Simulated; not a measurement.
Ge2Mo:

```xyz
3
Lattice="-1.6601 1.6601 4.0932 1.6601 -1.6601 4.0932 1.6601 1.6601 -4.0932" Properties=species:S:1:pos:R:3 pbc="T T T"
Mo    0.0000    0.0000    0.0000
Ge    0.0000    0.0000    2.7697
Ge    0.0000    0.0000    5.4167
```

The cell comes from a database or a generator and needn't be the stable form of this composition.

| Quantity | Value |
| --- | --- |
| Program | unnamed code |
| Task | relaxation of cell and atoms |
| Functional | PBEsol |
| Potentials or basis | built-in PAW |
| Cutoff | 420 eV (not typed: the program's choice for these potentials) |
| k mesh | 11 × 11 × 11 |
| Occupations | fermi-dirac, width 0.05 eV |
| Spin | no spin polarisation |

At the start: volume 15.04 Å³/atom.

Task: Where does the relaxation end?

Result: It ends after 6 steps and the volume is 14.83 Å³/atom (-1.4 %); space group I4/mmm (No. 139, to 0.05 Å).

The path:
```tsv
step	energy change (eV)	largest force (eV/Å)	volume (Å³)
1	0.0000	0.0615	45.12
2	-0.0017	0.0176	43.98
3	-0.0063	0.0079	44.52
4	-0.0063	0.0038	44.52
5	-0.0064	0.0001	44.50
6	-0.0062	0.0001	44.50
```

Final structure:
```xyz
3
Lattice="-1.6484 1.6484 4.0942 1.6484 -1.6484 4.0942 1.6484 1.6484 -4.0942" Properties=species:S:1:pos:R:3 pbc="T T T"
Mo    0.0000    0.0000    0.0000
Ge    0.0000    0.0000    2.7661
Ge    0.0000    0.0000    5.4224
```

Caveat: the plane-wave basis is chosen anew once the cell has moved, so the energies of steps on either side of that aren't comparable; the PAW data sets come from PBE, with cores solved anew for the run's functional, which leaves a small shift of forces and pressure.

Run time: the PBEsol cell relaxation behind this (3 atoms in its input) took 27 s of wall time on 2 threads of Arm Neoverse V1, with a peak memory of 0.43 GiB. The command was `dft run input.yaml --threads 2 --pin off --max-ram 5632MiB --backend cpu --events-out ev --progress --plain --runs-dir out`. The host was shared, and the program was a development build.
